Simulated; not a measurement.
Crystal: FeI2.

```
I Fe
1.0
     4.04000    0.00000    0.00000
    -2.02000    3.49874    0.00000
     0.00000    0.00000    6.75000
I Fe
2 1
Direct
  0.66667 0.33333 0.75000
  0.33333 0.66667 0.25000
  0.00000 0.00000 0.00000
```

- Program: an electronic-structure code
- Task: relaxation of cell and atoms
- Functional: PBEsol
- Potentials or basis: built-in PAW
- Cutoff: 420 eV (not typed: the program's choice for these potentials)
- k mesh: 8 × 8 × 4
- Occupations: fermi-dirac, width 0.05 eV
- Spin: collinear spin, ferromagnetic start
- Starting moments: [0.0, 0.0, 3.0] μB

At the start: volume 31.80 Å³/atom.

Where does the relaxation end?

It ends after 8 steps and the volume is 30.15 Å³/atom (-5.2 %); space group P-3m1 (No. 164, to 0.05 Å); moment 4.00 μB per cell.

The path:
```
step  energy change (eV)  largest force (eV/Å)  volume (Å³)
   1              0.0000                0.7580        95.41
   2             -0.0924                0.5506        92.75
   3             -0.1454                0.0505        90.58
   4             -0.1486                0.0140        89.70
   5             -0.1491                0.0033        89.87
   6             -0.1491                0.0037        90.22
   7             -0.1491                0.0008        90.44
   8             -0.1481                0.0008        90.44
```

Final structure:
```cif
data_structure
_symmetry_space_group_name_H-M 'P 1'
_symmetry_Int_Tables_number 1
_cell_length_a 3.9055
_cell_length_b 3.9055
_cell_length_c 6.8465
_cell_angle_alpha 90.000
_cell_angle_beta 90.000
_cell_angle_gamma 120.000
_cell_volume 90.44
loop_
_atom_site_label
_atom_site_type_symbol
_atom_site_fract_x
_atom_site_fract_y
_atom_site_fract_z
_atom_site_occupancy
I1 I 0.66667 0.33333 0.76580 1
I2 I 0.33333 0.66667 0.23420 1
Fe1 Fe 0.00000 0.00000 0.00000 1
```

Caveat: the plane-wave basis is chosen anew once the cell has moved, so the energies of steps on either side of that aren't comparable; this functional lacks dispersion, which binds the layers, so the pressure and a relaxed spacing across them are unreliable; the PAW data sets come from PBE, with cores solved anew for the run's functional, which leaves a small shift of forces and pressure.

Timing: the PBEsol cell relaxation behind this (3 atoms in its input) took 37 s of wall time on 2 threads of Intel Xeon 6975P-C (Granite Rapids), with a peak memory of 0.54 GiB. The command was `dft run input.yaml --threads 2 --pin off --max-ram 5632MiB --backend cpu --events-out ev --progress --plain --runs-dir out`. The host was shared with other jobs. The program was a development build.
